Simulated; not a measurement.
YSi2Ni2 (I4/mmm)

Theory: DFT PBEsol, scalar-relativistic, plane waves, PAW.

Cutoff 420 eV; k points 12×12×12 on the computed 5-atom cell (Γ-centred); Gaussian smearing, width 0.10 eV; no spin polarisation.

The structure is relaxed at this level of theory with its symmetry kept. Whether it is the stable form of this composition wasn't checked.

```xyz
5
Lattice="-1.9616 1.9616 4.7276 1.9616 -1.9616 4.7276 1.9616 1.9616 -4.7276" Properties=species:S:1:pos:R:3 pbc="T T T"
Y     0.0000    0.0000    0.0000
Si    0.0000    0.0000    3.5233
Si    0.0000    0.0000    5.9319
Ni    0.0000    1.9616    2.3638
Ni    1.9616    0.0000    2.3638
```

```
Space group                                                       : I4/mmm (No. 139)
Volume per atom                                                   : 14.55 Å³
Formation energy from the elements' standard states (uncorrected) : -0.927 eV/atom
Kohn–Sham band gap                                                : none (metal)
Density of states at the Fermi level                              : 3.77 states/eV per cell
Löwdin character within 0.5 eV of the Fermi level                 : Ni 3d 49 %, Si 3p 21 %, Y 4d 21 %
Bulk modulus                                                      : 148 GPa
Its pressure derivative                                           : 4.5
Bader charges (e)                                                 : Y (1 in the cell) 1.61, Si (2 in the cell) -0.16, Ni (2 in the cell) -0.65
```

Spin polarisation was left out, and a magnetic state may lie lower.

A ferromagnetic start lost its moments in a first run, so spin was left out; other magnetic orders weren't tried.

Cost: 6 runs of about 13 core-minutes in all, on AMD EPYC 7R43 (Zen 3) (shared hosts).